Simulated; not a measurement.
The system is ZrCu.

```
Zr Cu
1.0
     3.25266    0.00000    0.00000
     0.00000    3.25266    0.00000
     0.00000    0.00000    3.25266
Zr Cu
1 1
Direct
  0.50000 0.50000 0.50000
  0.00000 0.00000 0.00000
```

The cell comes from a database or a generator and needn't be the stable form of this composition.

| Item | Value |
| --- | --- |
| Program | unnamed code |
| Task | relaxation of cell and atoms |
| Functional | PBE |
| Dispersion | D3(BJ)-ATM |
| Potentials or basis | built-in PAW |
| Cutoff | 420 eV (not typed: the program's choice for these potentials) |
| k mesh | 8 × 8 × 8 |
| Occupations | fermi-dirac, width 0.05 eV |
| Spin | no spin polarisation |

At the start: volume 17.21 Å³/atom.

Problem. How do energy, volume and symmetry change on relaxing?

Solution. It ends after 4 steps and the volume is 16.90 Å³/atom (-1.8 %); space group Pm-3m (No. 221, to 0.05 Å).

Step by step:
```
step  energy change (eV)  largest force (eV/Å)  volume (Å³)
   1              0.0000                0.0000        34.41
   2             -0.0044                0.0000        33.82
   3             -0.0044                0.0000        33.80
   4             -0.0043                0.0000        33.80
```

Final structure:
```
Zr Cu
1.0
     3.23327    0.00000    0.00000
     0.00000    3.23327    0.00000
     0.00000    0.00000    3.23327
Zr Cu
1 1
Direct
  0.50000 0.50000 0.50000
  0.00000 0.00000 0.00000
```

Caveat: the plane-wave basis is chosen anew once the cell has moved, so the energies of steps on either side of that aren't comparable; pairwise dispersion overbinds metals, which lowers pressure and volume.

Run time: the run behind this (2 atoms in its input) needed 4.8 s (wall time) on 2 threads of Arm Neoverse V2, with a peak memory of 0.33 GiB. Launch command: `dft run input.yaml --threads 2 --pin off --max-ram 5632MiB --backend cpu --events-out ev --progress --plain --runs-dir out`. The host was shared, so the time is rough. The program was a development build.
